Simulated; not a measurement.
Defect calculation, host Te$_{2}$W

These are results of an electronic-structure code, DFT PBE+D3(BJ), scalar-relativistic, plane waves, PAW, not measurements. Run with 420 eV cutoff, 2×2×2 k-mesh, Gaussian smearing of 0.01 eV, collinear spin in charge +1, -1 alone.

Host crystal, relaxed:

```
CELL_PARAMETERS angstrom
3.50934 0.00000 0.00000
-1.75467 3.03917 0.00000
0.00000 0.00000 17.35043
ATOMIC_POSITIONS crystal
Te 0.33333 0.66667 0.89485
Te 0.33333 0.66667 0.10515
W 0.00000 0.00000 0.00000
```

Supercell of 36 atoms, rows in host cell vectors: 2 -2 0; 2 4 0; 0 0 1. Atoms relax at the host's cell from a start displaced at random by 0.05 Å near the defect, so other minima may exist. The cell is small, so energies carry finite-size errors of tenths of an eV. The host's Kohn–Sham gap is 1.20 eV. Atoms are taken from and returned to the elements' standard states.

Spin-orbit coupling is left out, which matters for the bands and energies of heavy elements. Starting moments were lost in some runs.

The defect is a foreign atom on a Te site at (0.333, 0.667, 0.895) of the host cell.

| charge | E_f at the valence band top (eV) | moment (μB) | largest move (Å) | atoms near the site |
| --- | --- | --- | --- | --- |
| 0 | -1.15 | 0.00 | 0.42 | 3 W at 2.41 Å, 1 Te at 3.39 Å |

Question: Which element is it? Judge by the nearest distance in charge 0 and covalent radii.
A. S
B. Sn
C. Na
D. Pt
E. Ir

Answer: A. The nearest neighbour is W at 2.41 Å, and the summed covalent radii with W are 3.03 Å for Ir, 3.28 Å for Na, 2.98 Å for Pt, 2.67 Å for S, 3.01 Å for Sn, so S fits best. Bonds can miss such sums by a tenth of an ångström or more.

This form isn't the usual stable structure of the compound.

Wall time of the runs with 36 atoms in the input, where recorded: PBE+D3(BJ) single point, 51 s on 4 threads of Arm Neoverse V2; PBE+D3(BJ) relaxation (3 runs), 7.6 to 17 min each on 4 threads of Intel Xeon 6975P-C (Granite Rapids). Launch command: `dft run input.yaml --threads 4 --pin off --max-ram 10240MiB --backend cpu --events-out ev --progress --plain --runs-dir out`. This isn't a like-for-like benchmark. The machines were shared, so the times are rough. The program was a development build.
